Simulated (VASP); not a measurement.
# GaAs (P6_3mc) in VASP: band structure with HSE06

Aim: the band structure of GaAs with HSE06.

Everything below comes from runs of VASP 6.6.1. Logs are shortened: lines on timing, memory, paths and dates and some standing lists are left out, and cuts for length are marked.

## Step 1: The crystal as given

Symmetry: P6_3mc, No. 186, hexagonal system. Conventional cell: a = 3.990 Å, b = 3.990 Å, c = 6.578 Å, α = 90.00°, β = 90.00°, γ = 120.00°. Ga (site symmetry 3m) has 4 As at 2.45 to 2.46 Å as nearest neighbours. As (site symmetry 3m) is surrounded by 4 Ga at 2.45 to 2.46 Å.

Measurements of this composition are mostly on another form, of space group No. 216.

## Step 2: Band structure, HSE06, spin-orbit coupling, no magnetisation

Contents of POSCAR:

```
GaAs                                    
1.0
    3.9903178739      0.0000000000      0.0000000000
   -1.9951589370      3.4557166546      0.0000000000
    0.0000000000      0.0000000000      6.5784331285
  Ga              As            
     2     2
Direct
     0.3333333300000021    0.6666666699999979    0.0000184697504579
     0.6666666699999979    0.3333333300000021    0.5000184697504579
     0.3333333300000021    0.6666666699999979    0.3739815302495444
     0.6666666699999979    0.3333333300000021    0.8739815302495444
```

Contents of INCAR.step1:

```
SYSTEM = GaAs
  ALGO = Normal
  EDIFF = 1E-5
  ENCUT = 520
  GGA = PE
  GGA_COMPAT = .False.
  ISIF = 2
  ISMEAR = 0
  KPAR = 4
  LASPH = .True.
  LCHARG = .False.
  LNONCOLLINEAR = .True.
  LORBIT = 11
  LREAL = .False.
  LSORBIT = .True.
  LWAVE = .True.
  MAGMOM = 0 0 0 0 0 0 0 0 0 0 0 0
  NBANDS = 52
  NELM = 80
  PREC = Accurate
  SIGMA = 0.03
```

Contents of INCAR.step2:

```
SYSTEM = GaAs
  ALGO = Normal
  EDIFF = 1E-7
  ENCUT = 520
  GGA = PE
  GGA_COMPAT = .False.
  HFSCREEN = 0.2
  ISIF = 2
  ISMEAR = 0
  ISTART = 1
  KPAR = 4
  LASPH = .True.
  LCHARG = .False.
  LHFCALC = .True.
  LNONCOLLINEAR = .True.
  LORBIT = 11
  LREAL = .False.
  LSORBIT = .True.
  LWAVE = .False.
  MAGMOM = 0 0 0 0 0 0 0 0 0 0 0 0
  NBANDS = 52
  NELM = 80
  PREC = Accurate
  PRECFOCK = Fast
  SIGMA = 0.03
```

Contents of KPOINTS:

```
k-points
0
Gamma
  6 6 2
  0 0 0
```

Contents of KPOINTS_OPT:

```
explicit points
6
Reciprocal
 0.0000000000  0.0000000000  0.0000000000 1
 0.0000000000  0.0000000000  0.5000000000 1
 0.3333333333  0.3333333333  0.5000000000 1
 0.3333333333  0.3333333333  0.0000000000 1
 0.5000000000  0.0000000000  0.5000000000 1
 0.5000000000  0.0000000000  0.0000000000 1
```

Potentials or basis: VASP PAW PBE potentials, release 64 (Ga_d, As).

Command:

```console
> cat potpaw_PBE.64/Ga_d/POTCAR potpaw_PBE.64/As/POTCAR > POTCAR
> cp INCAR.step1 INCAR
> mpirun -np 4 vasp_ncl > vasp.out
> cp INCAR.step2 INCAR
> mpirun -np 4 vasp_ncl > vasp.out
```

OUTCAR:

```text
SYSTEM = GaAs
   EDIFF = 1E-7
   ENCUT = 520
   GGA = PE
   HFSCREEN = 0.2
   ISIF = 2
   ISMEAR = 0
   ISTART = 1
   LASPH = .True.
   LHFCALC = .True.
   LNONCOLLINEAR = .True.
   LORBIT = 11
   LREAL = .False.
   LSORBIT = .True.
   NELM = 80
   PREC = Accurate
   PRECFOCK = Fast

 ion  position               nearest neighbor table
   1  0.333  0.667  0.000-   4 2.45   4 2.45   4 2.45   3 2.46
   2  0.667  0.333  0.500-   3 2.45   3 2.45   3 2.45   4 2.46
   3  0.333  0.667  0.374-   2 2.45   2 2.45   2 2.45   1 2.46
   4  0.667  0.333  0.874-   1 2.45   1 2.45   1 2.45   2 2.46

  LATTYP: Found a hexagonal cell.
 ALAT       =     3.9903178739
 C/A-ratio  =     1.6485987674

  Lattice vectors:

 A1 = (   3.9903178739,   0.0000000000,   0.0000000000)
 A2 = (  -1.9951589370,   3.4557166546,   0.0000000000)
 A3 = (   0.0000000000,   0.0000000000,   6.5784331285)

Analysis of symmetry for initial positions (statically):
=====================================================================
 Subroutine PRICEL returns:
 Original cell was already a primitive cell.

 Routine SETGRP: Setting up the symmetry group for a
 hexagonal supercell.

 Subroutine GETGRP returns: Found 12 space group operations
 (whereof  6 operations were pure point group operations)
 out of a pool of 24 trial point group operations.

The static configuration has the point symmetry C_3v.
 The point group associated with its full space group is C_6v.

Analysis of symmetry for dynamics (positions and initial velocities):
=====================================================================
 Subroutine PRICEL returns:
 Original cell was already a primitive cell.

 Routine SETGRP: Setting up the symmetry group for a
 hexagonal supercell.

 Subroutine GETGRP returns: Found 12 space group operations
 (whereof  6 operations were pure point group operations)
 out of a pool of 24 trial point group operations.

The dynamic configuration has the point symmetry C_3v.
 The point group associated with its full space group is C_6v.

Analysis of structural, dynamic, and magnetic symmetry:
=====================================================================
 Subroutine PRICEL returns:
 Original cell was already a primitive cell.

 Routine SETGRP: Setting up the symmetry group for a
 hexagonal supercell.

 Subroutine GETGRP returns: Found 12 space group operations
 (whereof  6 operations were pure point group operations)
 out of a pool of 24 trial point group operations.

The overall configuration has the point symmetry C_3v.
 The point group associated with its full space group is C_6v.

 Subroutine INISYM returns: Found 12 space group operations
 (whereof  6 operations are pure point group operations),
 and found     1 'primitive' translations

----------------------------------------------------------------------------------------

                                     Primitive cell

  volume of cell :      90.7127

  direct lattice vectors                    reciprocal lattice vectors
     3.990317874  0.000000000  0.000000000     0.250606601  0.144687788  0.000000000
    -1.995158937  3.455716655  0.000000000     0.000000000  0.289375577  0.000000000
     0.000000000  0.000000000  6.578433129     0.000000000  0.000000000  0.152011882

  length of vectors
     3.990317874  3.990317880  6.578433129     0.289375577  0.289375577  0.152011882

  position of ions in fractional coordinates (direct lattice)
     0.333333330  0.666666670  0.000018470
     0.666666670  0.333333330  0.500018470
     0.333333330  0.666666670  0.373981530
     0.666666670  0.333333330  0.873981530

  ion indices of the primitive-cell ions
   primitive index   ion index
                 1           1
                 2           2
                 3           3
[... 88 lines left out ...]
   LHFCALC =     T    Hartree Fock is set to
   PRECFOCK=fast      Normal, Fast or Accurate (Low or Medium for compatibility)
   ENCUT4O =  -1.0   cutoff for four orbital integrals eV
   NKREDX  =     1    reduce k-point grid by
   NKREDY  =     1    reduce k-point grid by
   NKREDZ  =     1    reduce k-point grid by
   AEXX    =    0.2500 exact exchange contribution
   HFSCREEN=    0.2000 screening length (either q_TF or 0.3 A-1)
   HFSCREENC=   0.2000 screening length for correlation (either q_TF or 0.3 A-1)
   ENCUTFOCK=  -1.0 apply spherical cutoff to Coloumb kernel
   IVDW    =     0    specifies the selected vdW correction
   LEPSILON=     F    determine dielectric tensor
   LRPA    =     F    only Hartree local field effects (RPA)
 Gauss-broadening in eV      SIGMA  =   0.03
  energy-cutoff  :      520.00
  volume of cell :       90.71
 maximum number of plane-waves:      4944
 NGX is ok and might be reduce to    30
  NGX = 18; NGY = 18; NGZ = 30

 number of electron      35.9999966 magnetization      -0.0000000      0.0000000      0.0000000

 number of electron      35.9999966 magnetization       0.0000000      0.0000000      0.0000000

 number of electron      35.9999966 magnetization      -0.0000000     -0.0000000     -0.0000000

 Free energy of the ion-electron system (eV)
  ---------------------------------------------------
  ext. energy  EPLUGINS =         0.00000000
  ---------------------------------------------------
  free energy    TOTEN  =       -19.77656837 eV

  energy without entropy =      -19.77656837  energy(sigma->0) =      -19.77656837

 E-fermi :   3.8432     XC(G=0):  -7.9375

 val. band max:        3.6941647994   @ k =   0.0000   0.0000   0.0000
 cond. band min:       4.9679691386   @ k =   0.0000   0.0000   0.0000
 fundamental gap:      1.2738043392
 Fermi energy:         3.8432229102

 k-point     1 :       0.0000    0.0000    0.0000
  band No.  band energies     occupation
      1     -14.1732      1.00000
      2     -14.1732      1.00000
      3     -14.1606      1.00000
      4     -14.1606      1.00000
      5     -14.1601      1.00000
      6     -14.1601      1.00000
[... 703 lines left out ...]
     47      10.8897      0.00000
     48      10.8897      0.00000
 [bands above 48 left out]

------------------------ aborting loop because EDIFF is reached ----------------------------------------

  FORCE on cell =-STRESS in cart. coord.  units (eV):
  Direction    XX          YY          ZZ          XY          YZ          ZX
  --------------------------------------------------------------------------------------
  -------------------------------------------------------------------------------------
  Total        0.4083945      0.4083945      0.1869863     -0.0000000      0.0000000      0.0000000
  in kB        7.2131074      7.2131074      3.3025715     -0.0000000      0.0000000      0.0000000
  external PRESSURE =       5.9095954 kB  Pullay stress =       0.0000000 kB

 VOLUME and BASIS-vectors are now :
 -----------------------------------------------------------------------------
  energy-cutoff  :      520.00
  volume of cell :       90.71
      direct lattice vectors                 reciprocal lattice vectors
     3.990317874  0.000000000  0.000000000     0.250606601  0.144687788  0.000000000
    -1.995158937  3.455716655  0.000000000     0.000000000  0.289375577  0.000000000
     0.000000000  0.000000000  6.578433129     0.000000000  0.000000000  0.152011882

 POSITION                                       TOTAL-FORCE (eV/Angst)
 -----------------------------------------------------------------------------------
     -0.00000      2.30381      0.00012         0.000000      0.000000      0.002350
      1.99516      1.15191      3.28934        -0.000000     -0.000000      0.002350
     -0.00000      2.30381      2.46021         0.000000      0.000000     -0.002350
      1.99516      1.15191      5.74943        -0.000000      0.000000     -0.002350
 -----------------------------------------------------------------------------------
    total drift:                                0.000004      0.000000     -0.000131

  FREE ENERGIE OF THE ION-ELECTRON SYSTEM (eV)
  ---------------------------------------------------
  free  energy   TOTEN  =       -19.7765683664 eV

  energy  without entropy=      -19.7765683664  energy(sigma->0) =      -19.77656837

 Spin-Orbit-Coupling matrix elements

 Ion:    1  E_soc:     -0.0106486
 l=   1
     0.0000000    -0.0010186    -0.0010442
    -0.0010186     0.0000000    -0.0010186
    -0.0010442    -0.0010186     0.0000000
 l=   2
     0.0000000    -0.0001494     0.0000000    -0.0001494    -0.0005990
    -0.0001494     0.0000000    -0.0004491    -0.0001483    -0.0001494
     0.0000000    -0.0004491     0.0000000    -0.0004491     0.0000000
    -0.0001494    -0.0001483    -0.0004491     0.0000000    -0.0001494
    -0.0005990    -0.0001494     0.0000000    -0.0001494     0.0000000
 l=   3
     0.0000000     0.0000000     0.0000000     0.0000000     0.0000000     0.0000000     0.0000000
     0.0000000     0.0000000     0.0000000     0.0000000     0.0000000     0.0000000     0.0000000
     0.0000000     0.0000000     0.0000000     0.0000000     0.0000000     0.0000000     0.0000000
     0.0000000     0.0000000     0.0000000     0.0000000     0.0000000     0.0000000     0.0000000
[... 49 lines left out ...]
 l=   2
     0.0000000    -0.0000008     0.0000000    -0.0000008    -0.0000078
    -0.0000008     0.0000000    -0.0000061     0.0000004    -0.0000008
     0.0000000    -0.0000061     0.0000000    -0.0000061     0.0000000
    -0.0000008     0.0000004    -0.0000061     0.0000000    -0.0000008
    -0.0000078    -0.0000008     0.0000000    -0.0000008     0.0000000
 l=   3
     0.0000000     0.0000000     0.0000000     0.0000000     0.0000000     0.0000000     0.0000000
     0.0000000     0.0000000     0.0000000     0.0000000     0.0000000     0.0000000     0.0000000
     0.0000000     0.0000000     0.0000000     0.0000000     0.0000000     0.0000000     0.0000000
     0.0000000     0.0000000     0.0000000     0.0000000     0.0000000     0.0000000     0.0000000
     0.0000000     0.0000000     0.0000000     0.0000000     0.0000000     0.0000000     0.0000000
     0.0000000     0.0000000     0.0000000     0.0000000     0.0000000     0.0000000     0.0000000
     0.0000000     0.0000000     0.0000000     0.0000000     0.0000000     0.0000000     0.0000000

 total charge

# of ion       s       p       d       tot
------------------------------------------
    1        0.839   0.795  10.010  11.644
    2        0.839   0.795  10.010  11.644
    3        1.217   1.646   0.031   2.895
    4        1.217   1.646   0.031   2.895
--------------------------------------------------
tot          4.113   4.882  20.082  29.076

 magnetization (x)

# of ion       s       p       d       tot
------------------------------------------
    1        0.000  -0.000  -0.000  -0.000
    2        0.000  -0.000   0.000  -0.000
    3        0.000  -0.000   0.000  -0.000
    4        0.000   0.000   0.000   0.000
--------------------------------------------------
tot          0.000  -0.000   0.000  -0.000

 magnetization (y)

# of ion       s       p       d       tot
------------------------------------------
    1        0.000   0.000   0.000   0.000
    2        0.000   0.000   0.000   0.000
    3        0.000   0.000   0.000   0.000
    4        0.000   0.000   0.000   0.000
--------------------------------------------------
tot          0.000   0.000   0.000   0.000

 magnetization (z)

# of ion       s       p       d       tot
------------------------------------------
    1        0.000   0.000   0.000   0.000
    2        0.000   0.000   0.000   0.000
    3       -0.000  -0.000   0.000  -0.000
    4       -0.000  -0.000   0.000  -0.000
--------------------------------------------------
tot         -0.000  -0.000   0.000  -0.000
```

Run time: 75 min. Hardware: 4 MPI ranks of Intel Xeon 6975P-C (Granite Rapids), shared host; peak memory 0.71 GiB.

What came out:

```
Free energy                                           : -19.7766 eV
Pressure                                              : 0.6 GPa
Valence electrons inside the program's atomic spheres : Ga 11.64; As 2.90
```

Forces on the atoms (eV/Å):
```
Ga   0.000  0.000  0.002
Ga   0.000  0.000  0.002
As   0.000  0.000 -0.002
As   0.000  0.000 -0.002
```

Stress tensor (GPa, compression positive):
```
0.72 0.00 0.00
0.00 0.72 0.00
0.00 0.00 0.33
```

Caveat: the k mesh is coarse (spacing up to 0.48 Å⁻¹), so the values aren't converged, least of all with exact exchange; the PAW data sets were made with another functional, which shifts forces and pressure a little.
